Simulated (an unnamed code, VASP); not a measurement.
# MgS, level by level in two programs

```
S Mg
1.0
     0.00000    2.77529    2.77529
     2.77529    0.00000    2.77529
     2.77529    2.77529    0.00000
S Mg
1 1
Direct
  0.25000 0.25000 0.25000
  0.00000 0.00000 0.00000
```

The cell comes from a database or a generator and needn't be the stable form of this composition.

Single points on this cell with VASP 6.6.1 and the unnamed code. Each row is one pair of runs. Alike in all rows: spin: off; smearing: fermi-dirac, width 0.05 eV; VASP's potentials, cutoff: VASP PAW PBE potentials, release 64 (S, Mg), 520 eV.

```tsv
level	k mesh	unnamed code's potentials, cutoff	gap on the k mesh at the Fermi level (eV), VASP	gap on the k mesh at the Fermi level (eV), the unnamed code	least direct gap on the mesh (eV), VASP	least direct gap on the mesh (eV), the unnamed code	pressure (GPa), VASP	pressure (GPa), the unnamed code
PBE0	4 × 4 × 4	unnamed-code PAW, 420 eV	5.55	?	5.58	?	3.8	?
PBEsol	8 × 8 × 8	unnamed-code PAW, 420 eV	3.59	3.59	3.59	3.59	3.4	3.5
r2SCAN	8 × 8 × 8	unnamed-code PAW, 500 eV	4.27	4.27	4.45	4.47	3.7	4.0
```

Problem. Fill in what the unnamed code gave in row 1.

Solution. gap on the k mesh at the Fermi level (eV): 5.53; least direct gap on the mesh (eV): 5.56; pressure (GPa): 4.1.

Caveats: the k mesh is coarse (spacing up to 0.49 Å⁻¹), so the values aren't converged, least of all with exact exchange (some rows); the PAW data sets were made with another functional, which shifts forces and pressure a little (VASP); the PAW data sets come from PBE, with cores solved anew for the run's functional, which leaves a small shift of forces and pressure (unnamed code); the thresholds are loose for stress (unnamed code).

Wall times: PBEsol single point in the unnamed code, 6.4 s on 2 threads; r2SCAN single point in the unnamed code, 9.2 s on 2 threads. Between them, the runs used 1 to 2 threads of various Intel Xeon processors. The hosts were shared, so the times are rough. The unnamed code was a development build.
